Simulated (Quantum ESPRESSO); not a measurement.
Runs of Quantum ESPRESSO 7.5 on NbRh. Symmetry: P4/mmm, No. 123, tetragonal system. The conventional cell has a = 2.842 Å, b = 2.842 Å, c = 3.809 Å, α = 90.00°, β = 90.00°, γ = 90.00°. Around Rh (site symmetry 4/mmm) lie 8 Nb at 2.77 Å and 4 Rh at 2.84 Å. Around Nb (site symmetry 4/mmm) lie 8 Rh at 2.77 Å and 4 Nb at 2.84 Å. 

```tsv
task	level	potentials or basis	cell	cutoff (eV)	smearing	form of the LDA correlation	gap on the mesh (eV)	pressure (GPa)	V0 of scaled cells (Å³/atom)	B0 (GPa)
phonons	PBEsol	GBRV 1.5 PBEsol	relaxed	612	cold 0.272 eV	-	none	0.0	-	-
equation of state	PBEsol	GBRV 1.5 PBEsol	as given	612	fermi-dirac 0.05 eV	-	-	-	15.31	(b)
equation of state	LDA	GBRV 1.5 LDA	as given	612	fermi-dirac 0.05 eV	PZ81	-	-	15.02	(a)
band structure	PBEsol	GBRV 1.5 PBEsol	as given	612	fermi-dirac 0.05 eV	-	none	-1.3	-	-
phonons	LDA	JTH 2.0 LDA	relaxed	707	cold 0.2 eV	PW92	none	0.0	-	-
```

Alike in all rows: no spin polarisation; k mesh 9 × 9 × 7.

**Question.** Fill in the values left out.

**Answer.** (a) 258; (b) 244.

Caveats: the mesh is thin for the phonons of a metal (some runs); the cell was scaled at fixed shape and fractional positions, which overstates the stiffness of a crystal with free parameters, most of all of layers and chains (some runs).

A k mesh can miss the band edges, and the runs leave out spin-orbit coupling on Nb, Rh.

A gap of «none» marks a metal or a gap under the smearing width.

Not every run made on this cell is shown here.

Wall times: PBEsol band structure (2 atoms), 18 s on 2 MPI ranks; LDA equation of state (2 atoms), 71 s on 2 MPI ranks; PBEsol equation of state (2 atoms), 74 s on 2 MPI ranks; PBEsol phonon run, 9.1 min on one thread; LDA phonon run, 14 min on one thread. They ran on AMD EPYC 7R43 (Zen 3) or Arm Neoverse V2. Each time covers all that its run computed. The hosts were shared with other jobs, which can slow a run.
